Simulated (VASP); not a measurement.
Wanted: the native input for a VASP 6.6.1 run.

```
Task                   : band structure
Functional             : PBE
Potentials or basis    : VASP PAW PBE potentials, release 64 (Se_GW, Ti_sv_GW)
Cutoff                 : 600 eV
k mesh                 : 9 × 9 × 5
Occupations            : fermi-dirac, width 0.05 eV
Spin                   : no spin polarisation
Further INCAR settings : ALGO = Normal; EDIFF = 1e-07; NBANDS = 19
```

The structure of TiSe2 lies in POSCAR:

```
TiSe2
1.0
    3.5360000000      0.0000000000      0.0000000000
   -1.7680000000      3.0622658278      0.0000000000
    0.0000000000      0.0000000000      6.0040000000
Se Ti
2 1
Direct
    0.6666666667      0.3333333333      0.7448000000
    0.3333333333      0.6666666667      0.2552000000
    0.0000000000      0.0000000000      0.0000000000
```

These files were run (other wordings do the same):

INCAR

```
SYSTEM = TiSe2
ALGO = Normal
EDIFF = 1E-7
ENCUT = 600
GGA = PE
ISIF = 2
ISMEAR = -1
LASPH = .True.
LCHARG = .False.
LMAXMIX = 4
LREAL = .False.
LWAVE = .False.
NBANDS = 19
NELM = 60
PREC = Accurate
SIGMA = 0.05
```

KPOINTS

```
k-points
0
Gamma
  9 9 5
  0 0 0
```

KPOINTS_OPT

```
path GMKGALHA,LM,KH
20
line-mode
reciprocal
 0.0000000000  0.0000000000  0.0000000000  G
 0.5000000000  0.0000000000  0.0000000000  M

 0.5000000000  0.0000000000  0.0000000000  M
 0.3333333333  0.3333333333  0.0000000000  K

 0.3333333333  0.3333333333  0.0000000000  K
 0.0000000000  0.0000000000  0.0000000000  G

 0.0000000000  0.0000000000  0.0000000000  G
 0.0000000000  0.0000000000  0.5000000000  A

 0.0000000000  0.0000000000  0.5000000000  A
 0.5000000000  0.0000000000  0.5000000000  L

 0.5000000000  0.0000000000  0.5000000000  L
 0.3333333333  0.3333333333  0.5000000000  H

 0.3333333333  0.3333333333  0.5000000000  H
 0.0000000000  0.0000000000  0.5000000000  A

 0.5000000000  0.0000000000  0.5000000000  L
 0.5000000000  0.0000000000  0.0000000000  M

 0.3333333333  0.3333333333  0.0000000000  K
 0.3333333333  0.3333333333  0.5000000000  H
```

Potentials or basis: VASP PAW PBE potentials, release 64 (Se_GW, Ti_sv_GW).

Launch:

```bash
$ cat potpaw_PBE.64/Se_GW/POTCAR potpaw_PBE.64/Ti_sv_GW/POTCAR > POTCAR
$ mpirun -np 1 vasp_std > vasp.out
```

It gave:

- Pressure: 1.2 GPa
- Largest force: 0.079 eV/Å
- Band gap along the path: none (metal or under the smearing width)

Caveat: this functional lacks dispersion, which binds the layers, so the pressure and a relaxed spacing across them are unreliable.

Run time: 3.1 min on 1 thread of Intel(R) Xeon(R) Platinum 8375C CPU @ 2.90GHz (Ice Lake), on a shared host, peak memory 0.27 GiB.
